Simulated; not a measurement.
**FeSi2**

Computed with an electronic-structure code (plane waves, PAW, 420 eV cutoff): PBE, scalar-relativistic, collinear spin, Γ-centred 12×12×8 mesh, 0.05 eV Gaussian smearing. The datasets are the program's generated set soft_2.

```yaml
crystal:
  lattice:
    - [2.70310, 0.00000, 0.00000]
    - [0.00000, 2.70310, 0.00000]
    - [0.00000, 0.00000, 5.13952]
  atoms:
    - { symbol: Fe, position: [0.00000, 0.00000, 0.00000] }
    - { symbol: Si, position: [0.50000, 0.50000, 0.27230] }
    - { symbol: Si, position: [0.50000, 0.50000, 0.72770] }
```

The chain of runs began from a cell as deposited in COD, expanded in volume.

The geometry is fixed. Moments are started on Fe in several ways. q is the propagation vector of an order in a doubled cell, in units of this cell's reciprocal vectors; doubled cells take an equivalent mesh or are counted from a ferromagnetic run in the same cell, unless said otherwise. Energies count from the first row, the state in which the cell was relaxed.

The starts:
- ferromagnetic
- no spin polarisation
- antiparallel, q = (0, 0, 1/2)
- antiparallel, q = (0, 1/2, 0)
- antiparallel, q = (0, 1/2, 1/2)
- small parallel moments

(1) Which start ends lowest, and how far above it lies the solution without spin polarisation?

Answer:

(1) No start ends more than 0.5 meV/atom under the solution without spin polarisation, so no stable magnetic order is resolved.

```json
{"start": "ferromagnetic", "largest typed moment (μB)": "2.50", "ΔE (meV/atom)": "0.0", "gap on the mesh (eV)": "metal", "P (GPa)": "0.0", "final spin moments (μB)": "Fe 0.07"}
{"start": "no spin polarisation", "largest typed moment (μB)": "0.00", "ΔE (meV/atom)": "0.1", "gap on the mesh (eV)": "metal", "P (GPa)": "0.0", "final spin moments (μB)": "none"}
{"start": "antiparallel, q = (0, 0, 1/2)", "largest typed moment (μB)": "2.50", "ΔE (meV/atom)": "0.0", "gap on the mesh (eV)": "metal", "P (GPa)": "0.0", "final spin moments (μB)": "Fe 0.07, -0.07"}
{"start": "antiparallel, q = (0, 1/2, 0)", "largest typed moment (μB)": "2.50", "ΔE (meV/atom)": "0.1", "gap on the mesh (eV)": "metal", "P (GPa)": "0.0", "final spin moments (μB)": "none"}
{"start": "antiparallel, q = (0, 1/2, 1/2)", "largest typed moment (μB)": "2.50", "ΔE (meV/atom)": "0.0", "gap on the mesh (eV)": "metal", "P (GPa)": "0.0", "final spin moments (μB)": "none"}
{"start": "small parallel moments", "largest typed moment (μB)": "0.50", "ΔE (meV/atom)": "0.0", "gap on the mesh (eV)": "metal", "P (GPa)": "0.0", "final spin moments (μB)": "Fe 0.07"}
```

The moments vanished in: antiparallel, q = (0, 1/2, 0); antiparallel, q = (0, 1/2, 1/2).

Only orders that fit these small cells were tried, so the real crystal's order may be another.

So small a moment in a metal hangs on mesh and smearing, and semilocal functionals can overstate it, so the real crystal may have none. Site moments are of spin, integrated over atomic spheres.

Cost: 7 of the runs behind this (inputs of 3 to 6 atoms) took 1.4 to 90 s of wall time each (median 17 s), on 4 threads of Arm Neoverse V1. Of these: PBE single point (5 runs, 3 to 6 atoms), 1.4 to 90 s each; PBE cell relaxation (3 atoms), 22 s. Launch command: `dft run input.yaml --threads 4 --pin off --max-ram 7168MiB --backend cpu --events-out ev --progress --plain --runs-dir out`. This isn't a like-for-like benchmark. The hosts were shared with other jobs. The program was a development build.
